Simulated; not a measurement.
# Hf (Im-3m): notebook

The runs below take Hf through relaxation of cell and atoms, with PBEsol+D4, RPBE+D3(BJ), RPBE+D4, revPBE+D3(BJ), revPBE+D4, BLYP+D3(BJ).

Everything below comes from runs of the program. Logs are shortened: lines on timing, memory, paths and dates and some standing lists are left out, and cuts for length are marked.

### 1 Starting point

It takes space group Im-3m (No. 229, cubic). Conventional cell: a = 3.610 Å, b = 3.610 Å, c = 3.610 Å, α = 90.00°, β = 90.00°, γ = 90.00°. Around Hf (site symmetry m-3m) lie 8 Hf at 3.13 Å.

This isn't the form of Hf at room conditions, which is hcp.

### 2 Relaxation of cell and atoms, PBEsol+D4

input.yaml

```yaml
crystal:
  lattice:
    - [-1.805, 1.805, 1.805]
    - [1.805, -1.805, 1.805]
    - [1.805, 1.805, -1.805]
  atoms:
    - { symbol: Hf, position: [0.0, 0.0, 0.0] }
hamiltonian:
  xc: pbesol
  pseudopotentials: { kind: paw }
  dispersion: d4
kpoints:
  mp_grid: { grid: [10, 10, 10] }
scf:
  occupations: { method: fermi_dirac, width: 0.05 }
output:
  forces: true
  stress: true
  eigenvalues: true
relax:
  f_tol: 0.01
  max_steps: 40
  cell: { stress_tol: 0.05 }
```

Potentials or basis: built-in PAW.

Launch:

```console
$ dft run input.yaml --threads 2 --pin off --max-ram 5632MiB --backend cpu --events-out ev --progress --plain --runs-dir out
```

What it wrote:

```text
Warning: RAYON_NUM_THREADS=2 ignored (pool sized by the plan → 2); use --threads N
Engine: dft, aarch64-unknown-linux-gnu
Pseudopotentials: kind: paw
Pseudopotential: Hf, paw, valence charge 26, recommended cutoff 420 eV (normal), Hf.paw
Functional definition: PBEsol
  exchange = pbesol_x
  correlation = pbesol_c
Crystal: 1 atoms, lattice volume = 23.523 Å³
Basis set: ecut = 420 eV, 459 PW (Γ), exchange–correlation on 48×48×48 points (8 copies of the dense FFT grid, shifted against one another)
Bands: 17, of which v1, the nominal top of the filled ones, is band 13 counted from 1 (12 counted from 0)
Symmetry: 48 space group operations
Space group: Im-3m (ITA 229), of the structure as read, at distance tolerance 2.9e-5 Å
k-points: 47 of 1000
Non-local potential: Hf, projectors of the file, l = 0: 3, l = 1: 2, l = 2: 2, l = 3: 3
PAW form: soft (Blöchl's): semilocal exchange-correlation on the pseudo side does not see the compensation charge
PAW frozen core: Hf, regenerated for the run's functional, and the local potential with it (the file was generated under x = pbe(κ = 0.804, μ = 0.2195149727645171), c = pbe(β = 0.06672455060314922))
PAW one-centre angular grid: Hf, 590 points (default); XC on 64 Gauss nodes
Initial density: superposition of atomic densities (neutral atoms: chi_scale 0, normalization atom), corrected by the library's trained network
Initial wavefunctions: pseudopotential atomic-orbital guess
Functional: x = pbesol(κ = 0.804, μ = 0.12345679012345678), c = pbesol(β = 0.046)
SCF iter   1: F=—  HF=-15597.917779 eV  |F-HF|=—  |Δ(HF+E_count)|=         —  Δρ=2.97e-3  dr2=1.25e-3  ethr=1.77e-3  ⟨swp⟩=4.9  Hψ=3363  notcnv=0
preconditioner: auto → Kerker (q_TF=auto, 2.774 Å⁻¹)  [metal: Δε(μ)=0.045 eV  Ē_g=18.333 eV  σ=0.050 eV  W_gap=0.21  n_scr=12 (ndim 8)  ℏωp=37.5 eV  f_vac=0.000  D(μ)=1.77/eV (n_scr^D=18)]
SCF iter   2: F=—  HF=-15597.917637 eV  |F-HF|=—  |Δ(HF+E_count)|=   1.42e-4  Δρ=1.76e-3  dr2=4.94e-4  ethr=4.82e-6  ⟨swp⟩=2.7  Hψ=1758  notcnv=0
SCF iter   3: F=—  HF=-15597.917687 eV  |F-HF|=—  |Δ(HF+E_count)|=   5.03e-5  Δρ=7.62e-4  dr2=9.13e-5  ethr=1.90e-6  ⟨swp⟩=2.0  Hψ=1129  notcnv=0
SCF iter   4: F=—  HF=-15597.917602 eV  |F-HF|=—  |Δ(HF+E_count)|=   8.51e-5  Δρ=1.78e-4  dr2=4.77e-6  ethr=3.51e-7  ⟨swp⟩=2.0  Hψ=1327  notcnv=0
SCF iter   5: F=—  HF=-15597.917603 eV  |F-HF|=—  |Δ(HF+E_count)|=   6.04e-7  Δρ=4.08e-5  dr2=2.90e-7  ethr=1.83e-8  ⟨swp⟩=1.5  Hψ=857  notcnv=0
SCF iter   6: F=-15597.917602 eV  HF=-15597.917602 eV  |F-HF|=7.72e-9  |Δ(HF+E_count)|=   1.15e-7  Δρ=5.90e-6  dr2=4.93e-9  ethr=3.85e-10  ⟨swp⟩=4.8  Hψ=3067  notcnv=0
SCF 1 converged in 6 iterations: F = -15597.917602 eV  dr2 = 4.93e-9
relax step   1: F+E_penalty+E_count = -15597.91760249 eV  Δ(F+E_penalty+E_count) = +0.000e0 eV  max|allowed force component| = 0.000e0 eV/Å  Δτ_max = 0.0000 Å  P = -9.782 GPa  Ω = 23.523 Å³  (6 SCF iters, dr2 threshold 1.00e-7 eV, accepted)
Crystal: 1 atoms, lattice volume = 20.248 Å³
Basis set: ecut = 420 eV, 381 PW (Γ), exchange–correlation on 48×48×48 points (8 copies of the dense FFT grid, shifted against one another)
Initial density: handed on by an earlier stage of this run
Initial wavefunctions: those handed on with the density
iter 1 solved again at ethr=6.66e-6 eV; its pass at ethr=3.10e-3 eV (dr2=1.73e-3 eV) is discarded
SCF iter   1: F=—  HF=-15597.986016 eV  |F-HF|=—  |Δ(HF+E_count)|=         —  Δρ=4.92e-3  dr2=1.90e-3  ethr=6.66e-6  ⟨swp⟩=2.1  Hψ=4916  notcnv=0
preconditioner: auto → Kerker (q_TF=auto, 2.844 Å⁻¹)  [metal: Δε(μ)=0.043 eV  Ē_g=18.583 eV  σ=0.050 eV  W_gap=0.21  n_scr=12 (ndim 8)  ℏωp=40.4 eV  f_vac=0.000  D(μ)=1.55/eV (n_scr^D=18)]
SCF iter   2: F=—  HF=-15597.985297 eV  |F-HF|=—  |Δ(HF+E_count)|=   7.19e-4  Δρ=2.14e-3  dr2=4.96e-4  ethr=6.66e-6  ⟨swp⟩=2.0  Hψ=1405  notcnv=0
SCF iter   3: F=—  HF=-15597.985233 eV  |F-HF|=—  |Δ(HF+E_count)|=   6.36e-5  Δρ=1.23e-3  dr2=1.76e-4  ethr=1.91e-6  ⟨swp⟩=2.0  Hψ=1316  notcnv=0
SCF iter   4: F=—  HF=-15597.985234 eV  |F-HF|=—  |Δ(HF+E_count)|=   1.11e-6  Δρ=4.13e-4  dr2=3.24e-5  ethr=6.79e-7  ⟨swp⟩=2.1  Hψ=1295  notcnv=0
SCF iter   5: F=—  HF=-15597.985216 eV  |F-HF|=—  |Δ(HF+E_count)|=   1.85e-5  Δρ=6.11e-5  dr2=6.85e-7  ethr=1.24e-7  ⟨swp⟩=2.1  Hψ=1483  notcnv=0
SCF iter   6: F=—  HF=-15597.985216 eV  |F-HF|=—  |Δ(HF+E_count)|=   2.53e-7  Δρ=1.53e-5  dr2=4.78e-8  ethr=3.85e-10  ⟨swp⟩=5.9  Hψ=3936  notcnv=0
SCF iter   7: F=-15597.985216 eV  HF=-15597.985216 eV  |F-HF|=6.00e-11  |Δ(HF+E_count)|=   3.68e-8  Δρ=2.25e-6  dr2=4.87e-10  ethr=1.84e-10  ⟨swp⟩=4.2  Hψ=2717  notcnv=0
SCF 2 converged in 7 iterations: F = -15597.985216 eV  dr2 = 4.87e-10
relax step   2: F+E_penalty+E_count = -15597.98521582 eV  Δ(F+E_penalty+E_count) = -6.761e-2 eV  max|allowed force component| = 0.000e0 eV/Å  Δτ_max = 0.0000 Å  P = +4.772 GPa  Ω = 20.248 Å³  energy of the carried Pulay correction = +7.792e-4 eV  (7 SCF iters, dr2 threshold 1.00e-7 eV, accepted)
Crystal: 1 atoms, lattice volume = 21.216 Å³
iter 1 solved again at ethr=1.03e-6 eV; its pass at ethr=3.10e-3 eV (dr2=2.67e-4 eV) is discarded
SCF iter   1: F=—  HF=-15597.997453 eV  |F-HF|=—  |Δ(HF+E_count)|=         —  Δρ=1.77e-3  dr2=2.84e-4  ethr=1.03e-6  ⟨swp⟩=2.1  Hψ=4898  notcnv=0
preconditioner: auto → Kerker (q_TF=auto, 2.822 Å⁻¹)  [metal: Δε(μ)=0.045 eV  Ē_g=18.583 eV  σ=0.050 eV  W_gap=0.22  n_scr=12 (ndim 8)  ℏωp=39.5 eV  f_vac=0.000  D(μ)=1.52/eV (n_scr^D=18)]
SCF iter   2: F=—  HF=-15597.997355 eV  |F-HF|=—  |Δ(HF+E_count)|=   9.78e-5  Δρ=7.94e-4  dr2=7.16e-5  ethr=1.03e-6  ⟨swp⟩=2.0  Hψ=1327  notcnv=0
SCF iter   3: F=—  HF=-15597.997341 eV  |F-HF|=—  |Δ(HF+E_count)|=   1.45e-5  Δρ=4.41e-4  dr2=2.40e-5  ethr=2.75e-7  ⟨swp⟩=2.0  Hψ=1316  notcnv=0
SCF iter   4: F=—  HF=-15597.997341 eV  |F-HF|=—  |Δ(HF+E_count)|=   2.94e-7  Δρ=1.59e-4  dr2=4.90e-6  ethr=9.24e-8  ⟨swp⟩=2.4  Hψ=1383  notcnv=0
SCF iter   5: F=—  HF=-15597.997339 eV  |F-HF|=—  |Δ(HF+E_count)|=   2.29e-6  Δρ=2.17e-5  dr2=9.21e-8  ethr=3.85e-10  ⟨swp⟩=3.7  Hψ=3736  notcnv=0
SCF iter   6: F=-15597.997339 eV  HF=-15597.997339 eV  |F-HF|=1.86e-8  |Δ(HF+E_count)|=   6.89e-8  Δρ=5.64e-6  dr2=6.97e-9  ethr=3.54e-10  ⟨swp⟩=4.5  Hψ=3022  notcnv=0
SCF 3 converged in 6 iterations: F = -15597.997339 eV  dr2 = 6.97e-9
relax step   3: F+E_penalty+E_count = -15597.99733906 eV  Δ(F+E_penalty+E_count) = -1.212e-2 eV  max|allowed force component| = 0.000e0 eV/Å  Δτ_max = 0.0000 Å  P = -0.520 GPa  Ω = 21.216 Å³  energy of the carried Pulay correction = +5.369e-4 eV  (6 SCF iters, dr2 threshold 1.00e-7 eV, accepted)
Crystal: 1 atoms, lattice volume = 21.114 Å³
iter 1 solved again at ethr=5.54e-9 eV; its pass at ethr=3.10e-3 eV (dr2=1.44e-6 eV) is discarded
SCF iter   1: F=—  HF=-15597.997533 eV  |F-HF|=—  |Δ(HF+E_count)|=         —  Δρ=1.72e-4  dr2=2.58e-6  ethr=5.54e-9  ⟨swp⟩=3.0  Hψ=4625  notcnv=0
preconditioner: auto → Kerker (q_TF=auto, 2.825 Å⁻¹)  [metal: Δε(μ)=0.056 eV  Ē_g=18.561 eV  σ=0.050 eV  W_gap=0.27  n_scr=12 (ndim 8)  ℏωp=39.6 eV  f_vac=0.000  D(μ)=1.52/eV (n_scr^D=12)]
SCF iter   2: F=—  HF=-15597.997532 eV  |F-HF|=—  |Δ(HF+E_count)|=   6.87e-7  Δρ=7.49e-5  dr2=6.41e-7  ethr=5.54e-9  ⟨swp⟩=2.0  Hψ=1409  notcnv=0
SCF iter   3: F=—  HF=-15597.997532 eV  |F-HF|=—  |Δ(HF+E_count)|=   8.90e-8  Δρ=4.49e-5  dr2=2.45e-7  ethr=2.47e-9  ⟨swp⟩=2.0  Hψ=1313  notcnv=0
SCF iter   4: F=-15597.997532 eV  HF=-15597.997532 eV  |F-HF|=2.98e-8  |Δ(HF+E_count)|=   1.28e-8  Δρ=1.40e-5  dr2=3.91e-8  ethr=3.85e-10  ⟨swp⟩=4.7  Hψ=3036  notcnv=0
SCF 4 converged in 4 iterations: F = -15597.997532 eV  dr2 = 3.91e-8
relax step   4: F+E_penalty+E_count = -15597.99753225 eV  Δ(F+E_penalty+E_count) = -1.932e-4 eV  max|allowed force component| = 0.000e0 eV/Å  Δτ_max = 0.0000 Å  P = -0.008 GPa  Ω = 21.114 Å³  energy of the carried Pulay correction = +5.619e-4 eV  (4 SCF iters, dr2 threshold 1.00e-7 eV, accepted)
Initial wavefunctions: pseudopotential atomic-orbital guess (no wavefunctions were taken with the density)
iter 1 solved again at ethr=1.49e-9 eV; its pass at ethr=3.10e-3 eV (dr2=3.86e-7 eV) is discarded
SCF iter   1: F=—  HF=-15597.997036 eV  |F-HF|=—  |Δ(HF+E_count)|=         —  Δρ=1.04e-4  dr2=3.06e-7  ethr=1.49e-9  ⟨swp⟩=4.3  Hψ=6344  notcnv=0
preconditioner: auto → Kerker (q_TF=auto, 2.825 Å⁻¹)  [metal: Δε(μ)=0.056 eV  Ē_g=18.564 eV  σ=0.050 eV  W_gap=0.27  n_scr=12 (ndim 8)  ℏωp=39.6 eV  f_vac=0.000  D(μ)=1.52/eV (n_scr^D=12)]
SCF iter   2: F=—  HF=-15597.997034 eV  |F-HF|=—  |Δ(HF+E_count)|=   1.85e-6  Δρ=8.29e-5  dr2=6.66e-7  ethr=1.18e-9  ⟨swp⟩=3.1  Hψ=1715  notcnv=0
SCF iter   3: F=—  HF=-15597.997034 eV  |F-HF|=—  |Δ(HF+E_count)|=   1.97e-7  Δρ=4.57e-5  dr2=1.56e-7  ethr=1.18e-9  ⟨swp⟩=2.1  Hψ=1356  notcnv=0
SCF iter   4: F=—  HF=-15597.997034 eV  |F-HF|=—  |Δ(HF+E_count)|=   8.41e-9  Δρ=6.07e-6  dr2=3.66e-9  ethr=6.02e-10  ⟨swp⟩=2.7  Hψ=1317  notcnv=0
SCF iter   5: F=—  HF=-15597.997034 eV  |F-HF|=—  |Δ(HF+E_count)|=  6.15e-10  Δρ=1.36e-6  dr2=1.28e-10  ethr=1.41e-11  ⟨swp⟩=2.1  Hψ=1412  notcnv=0
SCF iter   6: F=—  HF=-15597.997034 eV  |F-HF|=—  |Δ(HF+E_count)|=  4.73e-11  Δρ=2.69e-7  dr2=1.14e-11  ethr=1.00e-12  ⟨swp⟩=2.1  Hψ=1328  notcnv=0
SCF iter   7: F=-15597.997034 eV  HF=-15597.997034 eV  |F-HF|=5.46e-12  |Δ(HF+E_count)|=  9.09e-12  Δρ=5.54e-8  dr2=6.86e-13  ethr=1.00e-12  ⟨swp⟩=5.2  Hψ=3423  notcnv=0
SCF 5 converged in 7 iterations: F = -15597.997034 eV  dr2 = 6.86e-13
relax step   5: F+E_penalty+E_count = -15597.99703389 eV  Δ(F+E_penalty+E_count) = +4.984e-4 eV  max|allowed force component| = 0.000e0 eV/Å  Δτ_max = 0.0000 Å  P = -0.019 GPa  Ω = 21.114 Å³  stress off target by 1.94e-2 GPa  SCF on the basis re-selected at this cell (its energy is not comparable with the rows above)  (7 SCF iters)
basis re-selected at this cell: Δ(F+E_penalty+E_count) = +4.984e-4 eV, ΔP = -0.011 GPa vs the last step (what re-selecting the basis moved, of the pressure what is left beyond the Pulay correction that the steps carried, after the strain that the cell walked since its last selection, with what the two solves' SCF thresholds leave and, on support functions, any second-order correction that the steps lacked; it is no measure of the basis error at this ecutwfc). This SCF's stress stands 1.94e-2 GPa from its target on what of the cell is left free (relax.cell.stress_tol is 5.00e-2 GPa) and its largest allowed force component is 0.00e0 eV/Å (relax.f_tol is 1.00e-2 eV/Å): within both
SCF converged after 7 iterations
Free energy (F): -15597.997034 eV
Harris-Foulkes:  -15597.997034 eV  (|F-HF|=5.46e-12)
Internal energy: -15597.984128 eV  (E = F + TS)
E sigma→0 (E₀):  -15597.990581 eV
Entropy (-TS):   -0.012906 eV (-12.906 meV/atom)
Fermi energy:    20.698951 eV
--- Per-component energies (eV) ---
  E_band       = 69.836117
  E_kinetic    = 426.955444
  E_local      = -4920.137168  (includes V_loc(G=0)·N_el)
  E_nonlocal   = -1238.589890
  E_hartree    = 2325.196846
  E_xc         = -298.433267
  E_vxc        = -266.885379  (∫ρ·V_xc dr)
  E_paw        = -6807.696537  (= ΣΔE_a)
  E_vpaw       = 1418.099468  (= ΣTr[D̂ρ^β])
  E_aug_tail   = -0.000001  (compensation charges beyond the density's cutoff)
  E_ewald      = -5086.401075
  E_disp       = -0.129572  (pairwise vdW)
  E_core_change = 1.251092  (= ΣΔE_core)
  E_smearing   = -0.012906  (= −TS)
  E_closure    = 0.000000  (closes the sum)
  Σ components = -15597.997034   (vs F -15597.997034, Δ=0.00e0)
--- Forces (eV/Å), atoms counted from 1 ---
  atom   1  Hf     0.00000000     0.00000000     0.00000000
  max |Σ_I F_I| component: 1.64e-30 eV/Å
--- Stress (GPa, compression-positive) ---
       -0.019435       0.000000      -0.000000
        0.000000      -0.019435       0.000000
        0.000000       0.000000      -0.019435
  P = ⅓ Tr σ = -0.0194 GPa (-0.194 kbar)
--- Band table (eV; the first three rows and the last of 47) ---
  k-point 0: bands = ["-40.6796", "-8.8877", "-8.8877", "-8.8877", "9.3581", "9.3581", "9.3581", "9.4453", "9.4453", "9.4453", "9.4820", "13.4644", "22.2180", "22.2180", "22.2180", "25.1824", "25.1824"]
  k-point 1: bands = ["-40.6712", "-8.9903", "-8.9192", "-8.8882", "9.3607", "9.3641", "9.3642", "9.4395", "9.4429", "9.4432", "9.4743", "13.8560", "21.9491", "22.0982", "22.6134", "24.7933", "25.1828"]
  k-point 2: bands = ["-40.6491", "-9.2509", "-9.0010", "-8.8898", "9.3665", "9.3803", "9.3804", "9.4257", "9.4301", "9.4391", "9.4627", "14.9084", "21.3290", "21.5581", "23.7603", "24.5373", "25.2534"]
  k-point 46: bands = ["-40.5249", "-9.5816", "-9.5816", "-9.5816", "9.3399", "9.3965", "9.3965", "9.3965", "9.4560", "9.4560", "9.4560", "17.8475", "17.8475", "27.8903", "27.8903", "27.8903", "28.3782"]
--- Relaxed structure (4 steps of the walk, 4 accepted, 1 SCFs on fresh bases) ---
  F+E_penalty+E_count = -15597.99703389 eV   max|allowed force component| = 0.000e0 eV/Å   (the final SCF, on the basis selected at the relaxed cell)
  cell:  # Å, volume = 21.1141 Å³
    - [-1.7411565369985433, 1.7411565369985433, 1.7411565369985433]
    - [1.7411565369985433, -1.7411565369985433, 1.7411565369985433]
    - [1.7411565369985433, 1.7411565369985433, -1.7411565369985433]
  atoms:
    - { symbol: Hf, position: [0.0, 0.0, 0.0] }
```

It took 4.6 s on 2 threads of Arm Neoverse V1, shared host; peak memory 0.3 GiB.

Results:

| Quantity | Value |
| --- | --- |
| Free energy | -15597.9970 eV |
| Relaxed volume | 21.11 Å³/atom |
| Relaxed cell | a = 3.016 Å, b = 3.016 Å, c = 3.016 Å, α = 109.47°, β = 109.47°, γ = 109.47° |
| Space group after relaxing (to 0.05 Å) | Im-3m (No. 229) |
| Energy gained by relaxing | 79.4 meV/atom |
| Ionic steps | 5 |
| Pressure after relaxing | 0.0 GPa |
| Band gap on the k mesh | none (metal or under the smearing width) |

The path:
| step | energy change (eV) | largest force (eV/Å) | volume (Å³) |
| --- | --- | --- | --- |
| 1 | 0.0000 | 0.0000 | 23.52 |
| 2 | -0.0676 | 0.0000 | 20.25 |
| 3 | -0.0797 | 0.0000 | 21.22 |
| 4 | -0.0799 | 0.0000 | 21.11 |
| 5 | -0.0794 | 0.0000 | 21.11 |

Final structure:
```
Hf
1.0
    -1.74116    1.74116    1.74116
     1.74116   -1.74116    1.74116
     1.74116    1.74116   -1.74116
Hf
1
Direct
  0.00000 0.00000 0.00000
```

Caveat: the plane-wave basis is chosen anew once the cell has moved, so the energies of steps on either side of that aren't comparable; the volume moved by -10 % from the deposited cell, more than functionals usually miss; pairwise dispersion overbinds metals, which lowers pressure and volume; the PAW data sets come from PBE, with cores solved anew for the run's functional, which leaves a small shift of forces and pressure.

### 3 Relaxation of cell and atoms, RPBE+D3(BJ)

Edit input.yaml of step 2 so:

```diff
@@ -8,5 +8,5 @@
 hamiltonian:
-  xc: pbesol
+  xc: rpbe
   pseudopotentials: { kind: paw }
-  dispersion: d4
+  dispersion: d3bj
 kpoints:
```

Potentials or basis: built-in PAW.

Launch:

```console
$ dft run input.yaml --threads 2 --pin off --max-ram 5632MiB --backend cpu --events-out ev --progress --plain --runs-dir out
```

Run time: 4.9 s. Hardware: 2 threads of Arm Neoverse V1, shared host; peak memory 0.3 GiB.

Results (log left out):

```yaml
Free_energy: -15737.5551 eV
Relaxed_volume: 17.34 Å³/atom
Relaxed_cell: a = 2.824 Å, b = 2.824 Å, c = 2.824 Å, α = 109.47°, β = 109.47°, γ = 109.47°
Space_group_after_relaxing_to_0.05_Å: Im-3m (No. 229)
Energy_gained_by_relaxing: 666.4 meV/atom
Ionic_steps: 6
Pressure_after_relaxing: 0.0 GPa
Band_gap_on_the_k_mesh: none (metal or under the smearing width)
```

The path:
```csv
step,energy change (eV),largest force (eV/Å),volume (Å³)
1,0.0000,0.0000,23.52
2,-0.4869,0.0000,20.25
3,-0.6677,0.0000,17.29
4,-0.6678,0.0000,17.35
5,-0.6678,0.0000,17.34
6,-0.6664,0.0000,17.34
```

Final structure:
```yaml
crystal:
  lattice:
    - [-1.63040, 1.63040, 1.63040]
    - [1.63040, -1.63040, 1.63040]
    - [1.63040, 1.63040, -1.63040]
  atoms:
    - { symbol: Hf, position: [0.00000, 0.00000, 0.00000] }
```

Levels at points of the mesh, in eV from the Fermi level:
| k point | band 11 | band 12 | band 13 | band 14 | band 15 | band 16 |
| --- | --- | --- | --- | --- | --- | --- |
| (0.00, 0.00, 0.00) | -10.76 | -7.79 | 1.63 | 1.63 | 1.63 | 5.19 |
| (0.00, 0.00, -0.50) | -10.80 | -4.30 | -1.11 | 2.35 | 5.24 | 6.51 |
| (-0.50, -0.50, -0.50) | -10.80 | -3.93 | -3.93 | 8.81 | 8.81 | 8.81 |

Caveat: the volume moved by over 15 %; the plane-wave basis is chosen anew once the cell has moved, so the energies of steps on either side of that aren't comparable; the volume moved by -26 % from the deposited cell, more than functionals usually miss; pairwise dispersion overbinds metals, which lowers pressure and volume; the PAW data sets come from PBE, with cores solved anew for the run's functional, which leaves a small shift of forces and pressure.

(Part 1 of 2 ends here.)
